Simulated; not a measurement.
## What moves the field gradients of YVO₄?

Cell of run 1: a structure deposited in the COD.

```yaml
crystal:
  lattice:
    - [-3.55915, 3.55915, 3.14465]
    - [3.55915, -3.55915, 3.14465]
    - [3.55915, 3.55915, -3.14465]
  atoms:
    - { symbol: Y, position: [0.75000, 0.25000, 0.50000] }
    - { symbol: Y, position: [0.00000, 0.00000, 0.00000] }
    - { symbol: V, position: [0.50000, 0.50000, 0.00000] }
    - { symbol: V, position: [0.25000, 0.75000, 0.50000] }
    - { symbol: O, position: [0.51000, 0.32580, 0.18420] }
    - { symbol: O, position: [0.07580, 0.39160, 0.31580] }
    - { symbol: O, position: [0.14160, 0.32580, 0.81580] }
    - { symbol: O, position: [0.07580, 0.76000, 0.68420] }
    - { symbol: O, position: [0.24000, 0.92420, 0.31580] }
    - { symbol: O, position: [0.67420, 0.49000, 0.81580] }
    - { symbol: O, position: [0.60840, 0.92420, 0.68420] }
    - { symbol: O, position: [0.67420, 0.85840, 0.18420] }
```

Atom numbers follow the list; atoms alike are taken as one site, whose name carries the number of the first.

Relaxed positions (PBE, cell held):

```
CELL_PARAMETERS angstrom
-3.55915 3.55915 3.14465
3.55915 -3.55915 3.14465
3.55915 3.55915 -3.14465
ATOMIC_POSITIONS crystal
Y 0.75000 0.25000 0.50000
Y 0.00000 0.00000 0.00000
V 0.50000 0.50000 0.00000
V 0.25000 0.75000 0.50000
O 0.51108 0.32595 0.18513
O 0.07595 0.39082 0.31487
O 0.14082 0.32595 0.81487
O 0.07595 0.76108 0.68513
O 0.23892 0.92405 0.31487
O 0.67405 0.48892 0.81487
O 0.60918 0.92405 0.68513
O 0.67405 0.85918 0.18513
```

All runs are DFT with the program (plane waves and PAW, scalar-relativistic unless spin–orbit coupling is named, Γ-centred meshes, Fermi–Dirac smearing where given) in this cell.

Run 1: PBE, atoms as given; 420 eV, 5×5×5 k-points, smearing 0.02 eV.
Run 2: PBE, atoms relaxed; 420 eV, 5×5×5 k-points, smearing 0.02 eV.
Run 3: r2SCAN, at the relaxed atoms; 500 eV, 5×5×5 k-points, smearing 0.02 eV.
Run 4: PBE with spin–orbit coupling, at the relaxed atoms; 420 eV, 5×5×5 k-points, smearing 0.02 eV.

```json
{"run": "1", "Y V_zz (η)": "4.35 (0.00)", "V V_zz (η)": "-4.07 (0.00)", "O V_zz (η)": "1.75 (0.97)"}
{"run": "2", "Y V_zz (η)": "4.79 (0.00)", "V V_zz (η)": "-3.84 (0.00)", "O V_zz (η)": "1.78 (0.99)"}
{"run": "3", "Y V_zz (η)": "?", "V V_zz (η)": "?", "O V_zz (η)": "?"}
{"run": "4", "Y V_zz (η)": "4.79 (0.00)", "V V_zz (η)": "-3.85 (0.00)", "O V_zz (η)": "1.78 (0.99)"}
```

V_zz in 10²¹ V/m².

Q: Estimate the row of run 3.

A: Y: 4.76 (0.00); V: -3.95 (0.00); O: 2.02 (0.72). It lies nearest to run 2, from whose tensors on these sites it differs by 0.27 at most (largest principal value of the difference, on O). Taken one at a time, the positions of the atoms (as given or relaxed) move the tensors on these sites by up to 0.44 (largest principal value of the change, on Y), the functional (r2SCAN with its higher cutoff) by 0.27 (O), spin–orbit coupling by 0.00.

In run 3 the atoms aren't at the calculated equilibrium (largest force 0.35 eV/Å).

Cost: 4 timed runs behind this (inputs of 12 atoms) took 13 s to 1.9 min of wall time each, on one thread of Arm Neoverse V2. Launch command: `dft run input.yaml --threads 1 --pin off --max-ram 2560MiB --backend cpu --events-out ev --progress --plain --runs-dir out`. The hosts were shared with other jobs. The program was a development build.
